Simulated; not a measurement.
A plane-wave DFT run (scalar-relativistic PAW potentials unless the input names others): input and command.

```yaml
crystal:
  lattice:
    - [3.1302469248, 0.0, 0.0]
    - [-1.5651234624, 2.710873357, 0.0]
    - [0.0, 0.0, 5.0179926665]
  atoms:
    - { symbol: Al, position: [0.3333333333, 0.6666666667, -0.0007707949] }
    - { symbol: Al, position: [0.6666666667, 0.3333333333, 0.4992292051] }
    - { symbol: "N", position: [0.3333333333, 0.6666666667, 0.3807707949] }
    - { symbol: "N", position: [0.6666666667, 0.3333333333, 0.8807707949] }
basis:
  ecutwfc: 420
  ecutrho_ratio: 0
kpoints:
  mp_grid: { grid: [6, 6, 4] }
hamiltonian:
  xc: pbe0
scf:
  occupations: { method: gaussian, width: 0.02 }
  max_iter: 100
output:
  forces: true
  eigenvalues: true
  stress: true
```

```bash
dft run input.yaml --threads 2 --pin off --max-ram 5120MiB --backend cpu --events-out ev --progress --plain --runs-dir out
```

Will this input run?

The program refuses it, because of a density cutoff too low for products of the waves, which reach up to 4 times the waves' cutoff (basis.ecutrho_ratio: not typed → 0). Without that key it is accepted.

Abridged log:
```
Error: invalid value for `basis.ecutrho_ratio`: must be in [1, 1024]; got 0
```